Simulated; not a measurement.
The system is EuO.

```
Eu O
1.0
     0.00000    2.57195    2.57195
     2.57195    0.00000    2.57195
     2.57195    2.57195    0.00000
Eu O
1 1
Cartesian
  0.0000 0.0000 0.0000
  2.5720 2.5720 2.5720
```

```yaml
Program: an electronic-structure code
Task: relaxation of cell and atoms
Functional: revPBE
Dispersion: D3(BJ)
Potentials_or_basis: built-in PAW
Cutoff: "420 eV (not typed: the program's choice for these potentials)"
k_mesh: 9 × 9 × 9
Occupations: fermi-dirac, width 0.05 eV
Spin: collinear spin, ferromagnetic start
Starting_moments: "[7.0, 0.0] μB"
```

At the start: volume 17.01 Å³/atom.

**Question.** How do energy, volume and symmetry change on relaxing?

**Answer.** It ends after 8 steps and the volume is 15.82 Å³/atom (-7.0 %); space group Fm-3m (No. 225, to 0.05 Å); moment 6.97 μB per cell.

Step by step:
```
step  energy change (eV)  largest force (eV/Å)  volume (Å³)
   1              0.0000                0.0000        34.03
   2             -0.0161                0.0000        29.74
   3             -0.0527                0.0000        31.92
   4             -0.0537                0.0000        31.73
   5             -0.0538                0.0000        31.71
   6             -0.0496                0.0000        31.71
   7             -0.0498                0.0000        31.64
   8             -0.0496                0.0000        31.64
```

Final structure:
```
Eu O
1.0
     0.00000    2.51043    2.51043
     2.51043    0.00000    2.51043
     2.51043    2.51043    0.00000
Eu O
1 1
Direct
  0.00000 0.00000 0.00000
  0.50000 0.50000 0.50000
```

Caveat: the plane-wave basis is chosen anew once the cell has moved, so the energies of steps on either side of that aren't comparable; the pressure holds a Pulay correction of +0.4 GPa for the finite cutoff; a cell with one magnetic atom can't hold antiferromagnetic order, which such compounds often take; without U or exact exchange the f levels are misplaced, which can close gaps and shift moments and volumes; the PAW data sets come from PBE, with cores solved anew for the run's functional, which leaves a small shift of forces and pressure.

Run time: the revPBE+D3(BJ) cell relaxation behind this (2 atoms in its input) took 9.4 s on 2 threads of Arm Neoverse V2, with a peak memory of 0.33 GiB. The command was `dft run input.yaml --threads 2 --pin off --max-ram 5632MiB --backend cpu --events-out ev --progress --plain --runs-dir out`. The host was shared, so the time is rough. The program was a development build.
